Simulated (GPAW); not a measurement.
Cu:

```xyz
1
Lattice="-1.4540 1.4643 1.3740 1.4487 -1.4680 1.3723 1.4252 1.4392 -1.3778" Properties=species:S:1:pos:R:3 pbc="T T T"
Cu    0.0000    0.0000    0.0000
```

This isn't the form of Cu at room conditions, which is fcc.

The cell isn't the ideal one: cell sheared at random, sigma 0.01, atoms nudged by 0.01 Å.

```yaml
Program: GPAW 26.7.0
Task: relaxation of cell and atoms
Functional: PBEsol
Potentials_or_basis: PAW data sets generated in the run's folder for this functional
Cutoff: 600 eV
Basis: pw
k_mesh: 8 × 8 × 8
Occupations: fermi-dirac, width 0.05 eV
Spin: no spin polarisation
```

At the start: pressure 0.9 GPa; volume 11.46 Å³/atom.

Q: How do energy, volume and symmetry change on relaxing?

A: Over 20 steps the energy falls by 42.9 meV/atom and the volume is 11.52 Å³/atom (+0.6 %); space group Fm-3m (No. 225, to 0.05 Å).

Step by step:
```csv
step,energy change (eV),largest force (eV/Å),pressure (GPa),volume (Å³)
1,0.0000,0.0000,0.93,11.46
2,-0.0006,0.0000,0.45,11.49
3,-0.0019,0.0000,-0.82,11.58
4,-0.0028,0.0000,-1.14,11.60
5,0.1477,0.0000,-1.16,12.26
6,-0.0064,0.0000,-1.67,11.65
7,-0.0085,0.0000,-1.78,11.67
8,-0.0113,0.0000,-1.21,11.63
9,-0.0147,0.0000,0.00,11.54
10,-0.0201,0.0000,2.71,11.35
11,-0.0233,0.0000,2.73,11.35
12,-0.0300,0.0000,0.79,11.48
13,-0.0315,0.0000,-0.34,11.55
14,-0.0328,0.0000,-1.08,11.60
15,-0.0369,0.0000,-2.09,11.67
16,-0.0365,0.0000,-3.66,11.80
17,-0.0400,0.0000,-1.83,11.65
18,-0.0420,0.0000,-1.24,11.61
19,-0.0412,0.0000,0.24,11.50
20,-0.0429,0.0000,-0.09,11.52
```

Final structure:
```yaml
crystal:
  lattice:
    - [-1.23817, 1.81595, 1.26758]
    - [1.23989, -1.81617, 1.26691]
    - [1.28699, 1.78193, -1.26557]
  atoms:
    - { symbol: Cu, position: [0.00000, 0.00000, 0.00000] }
```

Caveat: the k mesh is coarse (spacing up to 0.40 Å⁻¹), so the values aren't converged; with this Cu data set, volumes or pressures lay over 1.5 % or 2 GPa off other programs in two to four cells of ten; the real-space grid changes only in steps as the cell moves.

Cost: the PBEsol cell relaxation behind this took 6.5 min on one thread of Arm Neoverse V2. The host was shared with other jobs, which can slow a run.
